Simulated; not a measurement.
# CuTe under changes of volume

One of the cells (22.451 Å³/atom); the others are scaled copies at fixed shape and fractional positions:

```
Te Cu
1.0
     3.15500    0.00000    0.00000
     0.00000    4.09200    0.00000
     0.00000    0.00000    6.95600
Te Cu
2 2
Direct
  0.50000 0.50000 0.77870
  0.00000 0.00000 0.22130
  0.50000 0.00000 0.54730
  0.00000 0.50000 0.45270
```

* Program: an electronic-structure code
* Functional: PBEsol
* Potentials or basis: all-electron LAPW, scalar-relativistic
* Cutoff: 291 eV (chosen from the basis error)
* Basis error allowed: 0.001 eV/atom
* k mesh: 8 × 7 × 4
* Occupations: fermi-dirac, width 0.05 eV
* Spin: no spin polarisation

| volume (Å³/atom) | energy over the lowest point (meV/atom) | pressure (GPa) | largest force (eV/Å) |
| --- | --- | --- | --- |
| 21.104 | ? | ? | ? |
| 21.553 | 0.00 | 0.2 | 0.127 |
| 22.002 | 1.65 | -1.3 | 0.129 |
| 22.451 | 7.48 | -2.7 | 0.281 |
| 22.900 | 17.00 | -4.0 | 0.445 |
| 23.349 | 29.78 | -5.1 | 0.595 |
| 23.798 | 45.43 | -6.0 | 0.733 |

Q: What does the run at 21.104 Å³/atom give?

A: Energy over the lowest point 3.06 meV/atom; pressure 2.0 GPa; largest force 0.309 eV/Å.

Worked out: A Birch-Murnaghan fit of order 3 (a polynomial in V^(-2/3)) to the other rows has its minimum at 21.61 Å³/atom with B0 = V·E''(V) = 80 GPa and B' = 5.0 at fixed shape and positions, which overstates the stiffness. It gives 3.09 meV/atom at 21.104 Å³/atom, against the run's 3.06, and -dE/dV = 2.0 GPa, against 2.0.

Energies are extrapolated to zero smearing.

Caveats: this functional lacks dispersion, which binds the layers, so the pressure and a relaxed spacing across them are unreliable.

Cost: 7 timed runs behind this (PBEsol single point; inputs of 4 atoms) needed 31 s of wall time each, on 2 threads of Arm Neoverse V2. Launch command: `dft run input.yaml --threads 2 --pin off --max-ram 8192MiB --backend cpu --events-out ev --progress --plain --runs-dir out`. The hosts were shared, so the times are rough. The program was a development build.
